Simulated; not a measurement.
# BePd across functionals

```yaml
crystal:
  lattice:
    - [2.81300, 0.00000, 0.00000]
    - [0.00000, 2.81300, 0.00000]
    - [0.00000, 0.00000, 2.81300]
  atoms:
    - { symbol: Be, position: [0.00000, 0.00000, 0.00000] }
    - { symbol: Pd, position: [0.50000, 0.50000, 0.50000] }
```

Atoms are numbered in the order listed.

Conventional cell: a = 2.813 Å, b = 2.813 Å, c = 2.813 Å, α = 90.00°, β = 90.00°, γ = 90.00°. Around Be (atom 1) lie 8 Pd at 2.44 Å. Pd (atom 2) has 8 Be at 2.44 Å as nearest neighbours.

The cell is COD entry 9008808, as deposited and not checked against the literature; nothing was relaxed.

Spin polarisation is left out, and whether a magnetic state lies lower isn't shown here.

One fixed cell is solved with several functionals by full-potential LAPW, scalar-relativistically. A positive pressure means that the functional wants a larger cell.

The runs use a Γ-centred 12×12×12 k mesh, Fermi–Dirac smearing of 0.08 eV, basis error target 1 meV/atom, no spin polarisation.

(1) One of the runs gave P (GPa) = 0.06, lowest level at Γ above −25 eV, from the valence-band top or, without a gap, the Fermi level (eV) = -10.24. Which setting was it?
A. LDA
B. PBE
C. r²SCAN
D. PBEsol

Results:

(1) C. The full set:
```
setting  P (GPa)  lowest level at Γ above −25 eV, from the valence-band top or, without a gap, the Fermi level (eV)
    PBE     3.12                                                                                              -9.67
    LDA    -7.99                                                                                              -9.65
 PBEsol    -2.93                                                                                              -9.70
 r²SCAN     0.06                                                                                             -10.24
```

Timing: 4 timed runs behind this (inputs of 2 atoms) took 13 to 18 s of wall time each, on one thread of Arm Neoverse V1 (where recorded). Launch command: `dft run input.yaml --threads 1 --pin off --max-ram 2048MiB --backend cpu --events-out ev --progress --plain --runs-dir out`. Some hosts were shared with other jobs. The program was a development build.
